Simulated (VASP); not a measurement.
# MgTe (P6_3mc) in VASP: further runs

One crystal, MgTe, is run at these levels: AM05, LDA; tasks: relaxation of cell and atoms, single point.

All numbers are computed with VASP 6.6.1; they aren't measurements. Logs are shortened: lines on timing, memory, paths and dates and some standing lists are left out, and cuts for length are marked.

**1. The crystal as given**

The structure is hexagonal, space group P6_3mc (No. 186). Conventional cell: a = 4.520 Å, b = 4.520 Å, c = 7.330 Å, α = 90.00°, β = 90.00°, γ = 120.00°. Around Te (site symmetry 3m) lie 4 Mg at 2.74 to 2.82 Å. Mg (site symmetry 3m) is surrounded by 4 Te at 2.74 to 2.82 Å.

**2. Relaxation of cell and atoms, AM05**

The input, INCAR:

```
PREC = Accurate
ENCUT = 600
EDIFF = 1E-7
ISMEAR = -1
SIGMA = 0.05
LREAL = False
LASPH = True
NELM = 80
ALGO = Normal
ISIF = 3
LWAVE = False
LCHARG = False
GGA = AM
IBRION = 2
NSW = 40
EDIFFG = -0.005
```

The input, KPOINTS:

```
Automatic mesh
0
Gamma
  7 7 4
```

The input, POSCAR:

```
MgTe
1.0
    4.5200000000      0.0000000000      0.0000000000
   -2.2600000000      3.9144348251      0.0000000000
    0.0000000000      0.0000000000      7.3300000000
Te Mg
2 2
Direct
    0.6666666667      0.3333333333      0.8850000000
    0.3333333333      0.6666666667      0.3850000000
    0.6666666667      0.3333333333      0.5000000000
    0.3333333333      0.6666666667      0.0000000000
```

Potentials or basis: VASP PAW PBE potentials, release 64 (Te, Mg).

On the command line:

```sh
$ cat potpaw_PBE.64/Te/POTCAR potpaw_PBE.64/Mg/POTCAR > POTCAR
$ mpirun -np 1 vasp_std > vasp.out
```

OUTCAR:

```text
PREC = Accurate
   ENCUT = 600
   EDIFF = 1E-7
   ISMEAR = -1
   LREAL = False
   LASPH = True
   NELM = 80
   ISIF = 3
   GGA = AM
   IBRION = 2
   NSW = 40
   EDIFFG = -0.005

 ion  position               nearest neighbor table
   1  0.667  0.333  0.885-   4 2.74   4 2.74   4 2.74   3 2.82
   2  0.333  0.667  0.385-   3 2.74   3 2.74   3 2.74   4 2.82
   3  0.667  0.333  0.500-   2 2.74   2 2.74   2 2.74   1 2.82
   4  0.333  0.667  0.000-   1 2.74   1 2.74   1 2.74   2 2.82

  LATTYP: Found a hexagonal cell.
 ALAT       =     4.5200000000
 C/A-ratio  =     1.6216814159

  Lattice vectors:

 A1 = (   4.5200000000,   0.0000000000,   0.0000000000)
 A2 = (  -2.2600000000,   3.9144348251,   0.0000000000)
 A3 = (   0.0000000000,   0.0000000000,   7.3300000000)

Analysis of symmetry for initial positions (statically):
=====================================================================
 Subroutine PRICEL returns:
 Original cell was already a primitive cell.

 Routine SETGRP: Setting up the symmetry group for a
 hexagonal supercell.

 Subroutine GETGRP returns: Found 12 space group operations
 (whereof  6 operations were pure point group operations)
 out of a pool of 24 trial point group operations.

The static configuration has the point symmetry C_3v.
 The point group associated with its full space group is C_6v.

Analysis of symmetry for dynamics (positions and initial velocities):
=====================================================================
 Subroutine PRICEL returns:
 Original cell was already a primitive cell.

 Routine SETGRP: Setting up the symmetry group for a
 hexagonal supercell.

 Subroutine GETGRP returns: Found 12 space group operations
 (whereof  6 operations were pure point group operations)
 out of a pool of 24 trial point group operations.

The dynamic configuration has the point symmetry C_3v.
 The point group associated with its full space group is C_6v.

 Subroutine INISYM returns: Found 12 space group operations
 (whereof  6 operations are pure point group operations),
 and found     1 'primitive' translations

----------------------------------------------------------------------------------------

                                     Primitive cell

  volume of cell :     129.6915

  direct lattice vectors                    reciprocal lattice vectors
     4.520000000  0.000000000  0.000000000     0.221238938  0.127732360  0.000000000
    -2.260000000  3.914434825  0.000000000     0.000000000  0.255464721  0.000000000
     0.000000000  0.000000000  7.330000000     0.000000000  0.000000000  0.136425648

  length of vectors
     4.520000000  4.520000000  7.330000000     0.255464721  0.255464721  0.136425648

  position of ions in fractional coordinates (direct lattice)
     0.666666667  0.333333333  0.885000000
     0.333333333  0.666666667  0.385000000
     0.666666667  0.333333333  0.500000000
     0.333333333  0.666666667  0.000000000

  ion indices of the primitive-cell ions
   primitive index   ion index
                 1           1
                 2           2
                 3           3
                 4           4

----------------------------------------------------------------------------------------

 KPOINTS: Automatic mesh

Automatic generation of k-mesh.
 Grid dimensions read from file:
 generate k-points for:    7    7    4

 Generating k-lattice:

  Cartesian coordinates                     Fractional coordinates (reciprocal lattice)
     0.031605563  0.018247480  0.000000000     0.142857143  0.000000000  0.000000000
     0.000000000  0.036494960  0.000000000     0.000000000  0.142857143  0.000000000
     0.000000000  0.000000000  0.034106412     0.000000000  0.000000000  0.250000000

  Length of vectors
     0.036494960  0.036494960  0.034106412

  Shift w.r.t. Gamma in fractional coordinates (k-lattice)
     0.000000000  0.000000000  0.000000000

 Subroutine IBZKPT returns following result:
 ===========================================

 Found     24 irreducible k-points:

 Following reciprocal coordinates:
            Coordinates               Weight
  0.000000  0.000000  0.000000      1.000000
  0.142857  0.000000  0.000000      6.000000
  0.285714  0.000000  0.000000      6.000000
  0.428571  0.000000  0.000000      6.000000
  0.142857  0.142857  0.000000      6.000000
  0.285714  0.142857  0.000000     12.000000
[... 16 lines left out ...]
  0.428571  0.142857  0.500000      6.000000
  0.285714  0.285714  0.500000      6.000000
   k-points           NKPTS =     24   k-points in BZ     NKDIM =     24   number of bands    NBANDS=     12
   number of dos      NEDOS =    301   number of ions     NIONS =      4
   total plane-waves  NPLWV =  77760
   dimension x,y,z NGX =    36 NGY =   36 NGZ =   60
   dimension x,y,z NGXF=    72 NGYF=   72 NGZF=  120
   ions per type =               2   2
   NGX,Y,Z   is equivalent  to a cutoff of  13.24, 13.24, 13.61 a.u.
   NGXF,Y,Z  is equivalent  to a cutoff of  26.48, 26.48, 27.22 a.u.
 SYSTEM =  unknown system
   PREC   = accura    normal or accurate (medium, high low for compatibility)
   ISTART =      0    job   : 0-new  1-cont  2-samecut
   ICHARG =      2    charge: 1-file 2-atom 10-const
   ISPIN  =      1    spin polarized calculation?
   LNONCOLLINEAR =      F non collinear calculations
   LSORBIT =      F    spin-orbit coupling
   LASPH  =      T    aspherical Exc in radial PAW
   ENCUT  =  600.0 eV  44.10 Ry    6.64 a.u.   9.03  9.03 14.64*2*pi/ulx,y,z
   NELM   =     80;   NELMIN=  2; NELMDL= -5     # of ELM steps
   EDIFF  = 0.1E-06   stopping-criterion for ELM
   LREAL  =      F    real-space projection
   EDIFFG = -.5E-02   stopping-criterion for IOM
   NSW    =     40    number of steps for IOM
   IBRION =      2    ionic relax: 0-MD 1-quasi-New 2-CG
   NFREE  =      1    steps in history (QN), initial steepest desc. (CG)
   ISIF   =      3    stress and relaxation
   ISYM   =      2    0-nonsym 1-usesym 2-fastsym
   POTIM  = 0.5000    time-step for ionic-motion
   TEBEG  =    0.0;   TEEND  =   0.0 temperature during run
   PSTRESS=    0.0 pullay stress
   NELECT =      16.0000    total number of electrons
   NUPDOWN=      -1.0000    fix difference up-down
   EMIN   =  10.00;   EMAX   =-10.00  energy-range for DOS
   EFERMI =   0.00;   METHOD = LEGACY
   ISMEAR =    -1;   SIGMA  =   0.05  broadening in eV -4-tet -1-fermi 0-gaus
   EFERMI_NEDOS =   21; number of points for ismear=-14 and -15
   IALGO  =     38    algorithm
   IMIX   =      4    mixing-type and parameters
     AMIX     =   0.40;   BMIX     =  1.00
     AMIX_MAG =   1.60;   BMIX_MAG =  1.00
  volume/ion in A,a.u.               =      32.42       218.80
  Fermi-wavevector in a.u.,A,eV,Ry     =   0.814975  1.540080  9.036777  0.664184
  Thomas-Fermi vector in A             =   1.924979
   LORBIT       =      0    0 simple, 1 ext, 2 COOP (PROOUT), +10 PAW based schemes
   GGA     = AM    functional components
   LHFCALC =     F    Hartree Fock is set to
   AEXX    =    0.0000 exact exchange contribution
   IVDW    =     0    specifies the selected vdW correction
   LEPSILON=     F    determine dielectric tensor
   LRPA    =     F    only Hartree local field effects (RPA)
 conjugate gradient relaxation of ions
 non-spin polarized calculation
  energy-cutoff  :      600.00
  volume of cell :      129.69
 maximum number of plane-waves:      4363
   NGX = 19   NGY = 19   NGZ = 29

--------------------------------------- Ionic step        1  -------------------------------------------

 number of electron      16.0000000 magnetization

 Free energy of the ion-electron system (eV)
  ---------------------------------------------------
  ext. energy  EPLUGINS =         0.00000000
  ---------------------------------------------------
  free energy    TOTEN  =       -12.93150432 eV

  energy without entropy =      -12.93150432  energy(sigma->0) =      -12.93150432

------------------------ aborting loop because EDIFF is reached ----------------------------------------

  FORCE on cell =-STRESS in cart. coord.  units (eV):
  Direction    XX          YY          ZZ          XY          YZ          ZX
  --------------------------------------------------------------------------------------
  -------------------------------------------------------------------------------------
  Total        1.6924912      1.6924912      0.5725402      0.0000000     -0.0000000      0.0000000
  in kB       20.9086270     20.9086270      7.0730237      0.0000000     -0.0000000      0.0000000
  external PRESSURE =      16.2967592 kB  Pullay stress =       0.0000000 kB
[... 95 lines left out ...]
  FREE ENERGIE OF THE ION-ELECTRON SYSTEM (eV)
  ---------------------------------------------------
  free  energy   TOTEN  =       -12.9684765570 eV

  energy  without entropy=      -12.9684765569  energy(sigma->0) =      -12.96847656

[... ionic steps 4 to 7 ...]

--------------------------------------- Ionic step        8  -------------------------------------------

 number of electron      16.0000001 magnetization

------------------------ aborting loop because EDIFF is reached ----------------------------------------

  FORCE on cell =-STRESS in cart. coord.  units (eV):
  Direction    XX          YY          ZZ          XY          YZ          ZX
  --------------------------------------------------------------------------------------
  -------------------------------------------------------------------------------------
  Total       -0.0246814     -0.0246814      0.1203217      0.0000000     -0.0000000      0.0000000
  in kB       -0.2925802     -0.2925802      1.4263255      0.0000000     -0.0000000      0.0000000
  external PRESSURE =       0.2803884 kB  Pullay stress =       0.0000000 kB
[... 61 lines left out ...]
  energy  without entropy=      -12.9714528226  energy(sigma->0) =      -12.97145282

--------------------------------------- Ionic step       10  -------------------------------------------

 number of electron      16.0000000 magnetization

 Free energy of the ion-electron system (eV)
  ---------------------------------------------------
  ext. energy  EPLUGINS =         0.00000000
  ---------------------------------------------------
  free energy    TOTEN  =       -12.97146217 eV

  energy without entropy =      -12.97146217  energy(sigma->0) =      -12.97146217

 E-fermi :   2.9006     XC(G=0):  -7.8158

 val. band max:        1.8716279163   @ k =   0.0000   0.0000   0.0000
 cond. band min:       4.3145560840   @ k =   0.0000   0.0000   0.0000
 fundamental gap:      2.4429281677
 Fermi energy:         2.9006460556

 k-point     1 :       0.0000    0.0000    0.0000
  band No.  band energies     occupation
      1      -8.3602      2.00000
      2      -7.7653      2.00000
      3      -1.3544      2.00000
      4       1.3683      2.00000
      5       1.3683      2.00000
      6       1.8512      2.00000
      7       1.8512      2.00000
      8       1.8716      2.00000
      9       4.3146      0.00000
     10       4.8283      0.00000
     11       7.1320      0.00000
     12       7.1320      0.00000
[... 374 lines left out ...]
  FREE ENERGIE OF THE ION-ELECTRON SYSTEM (eV)
  ---------------------------------------------------
  free  energy   TOTEN  =       -12.9714621701 eV

  energy  without entropy=      -12.9714621700  energy(sigma->0) =      -12.97146217

 reached required accuracy - stopping structural energy minimisation
```

Run time: 6.2 min. Hardware: 1 thread of Intel Xeon Platinum 8175M at 2.50GHz (Skylake/Cascade Lake), shared host; peak memory 0.3 GiB.

What came out:

- Free energy: -12.9715 eV
- Relaxed volume: 33.82 Å³/atom
- Relaxed cell: a = 4.581 Å, b = 4.581 Å, c = 7.442 Å, α = 90.00°, β = 90.00°, γ = 120.00°
- Space group after relaxing (to 0.05 Å): P6_3mc (No. 186)
- Energy gained by relaxing: 10.0 meV/atom
- Ionic steps: 10
- Pressure after relaxing: 0.0 GPa
- Band gap on the k mesh: 2.44 eV, direct

Step by step:
```csv
step,energy change (eV),largest force (eV/Å),pressure (GPa),volume (Å³)
1,0.0000,0.2256,1.63,129.69
2,-0.0367,0.0578,-0.20,135.97
3,-0.0370,0.0698,-0.07,135.47
4,-0.0378,0.0456,-0.01,135.27
5,-0.0383,0.0063,0.09,134.87
6,-0.0388,0.0098,0.08,134.93
7,-0.0397,0.0218,0.04,135.09
8,-0.0398,0.0266,0.03,135.16
9,-0.0399,0.0062,0.00,135.25
10,-0.0400,0.0007,0.00,135.27
```

Final structure:
```
Te Mg
1.0
     4.58123    0.00000    0.00000
    -2.29062    3.96747    0.00000
     0.00000    0.00000    7.44243
Te Mg
2 2
Direct
  0.66667 0.33333 0.88093
  0.33333 0.66667 0.38093
  0.66667 0.33333 0.50407
  0.33333 0.66667 0.00407
```

Caveat: the PAW data sets were made with another functional, which shifts forces and pressure a little; spin-orbit coupling is left out, which moves the levels of the heavy elements.

(Continued in part 2 of 2.)
